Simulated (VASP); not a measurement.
Set up this calculation in VASP 6.6.1, as the native input.

| Item | Value |
| --- | --- |
| Task | single point |
| Functional | PBE |
| Dispersion | D3(BJ) |
| Potentials or basis | VASP PAW PBE potentials, release 64 (Te, W_sv) |
| Cutoff | 520 eV |
| k mesh | 9 × 9 × 2 |
| Occupations | gaussian, width 0.02 eV |
| Spin | no spin polarisation |
| Dipole correction | no |
| Further INCAR settings | ALGO = Fast; EDIFF = 1e-07; NBANDS = 35 |

The structure of Te2W lies in POSCAR:

```
Te2W
1.0
    3.4998763779      0.0000000000      0.0000000000
   -1.7499381890      3.0309818534      0.0000000000
    0.0000000000      0.0000000000     13.7432106209
Te W
4 2
Direct
    0.3333333333      0.6666666667      0.8828349742
    0.6666666667      0.3333333333      0.1171650258
    0.6666666667      0.3333333333      0.3828349742
    0.3333333333      0.6666666667      0.6171650258
    0.3333333333      0.6666666667      0.2500000000
    0.6666666667      0.3333333333      0.7500000000
```

Measurements of this composition are mostly on another form, of space group No. 31.

One way to write it, as run:

INCAR

```
ALGO = Fast
EDIFF = 1E-7
ENCUT = 520
GGA = PE
ISIF = 2
ISMEAR = 0
IVDW = 12
LASPH = T
LCHARG = F
LREAL = F
LWAVE = F
NBANDS = 35
NELM = 100
PREC = Accurate
SIGMA = 0.02
```

KPOINTS

```
k-points
0
Gamma
  9 9 2
```

Potentials or basis: VASP PAW PBE potentials, release 64 (Te, W_sv).

Run with:

```sh
$ cat potpaw_PBE.64/Te/POTCAR potpaw_PBE.64/W_sv/POTCAR > POTCAR
$ mpirun -np 1 vasp_std > vasp.out
```

It gave:

```yaml
Pressure: 0.0 GPa
Largest_force: 0.020 eV/Å
Band_gap_on_the_k_mesh: 0.80 eV, indirect (least direct gap 1.07 eV)
Dispersion_energy_per_atom: -0.548 eV
```

Caveat: spin-orbit coupling is left out, which moves the levels of the heavy elements; an odd mesh through Γ misses points on the zone boundary, where band edges often lie.

Run time: 2.5 min on 1 thread of AMD EPYC 9R45 96-Core Processor (Zen 5) (shared host), peak memory 0.31 GiB.
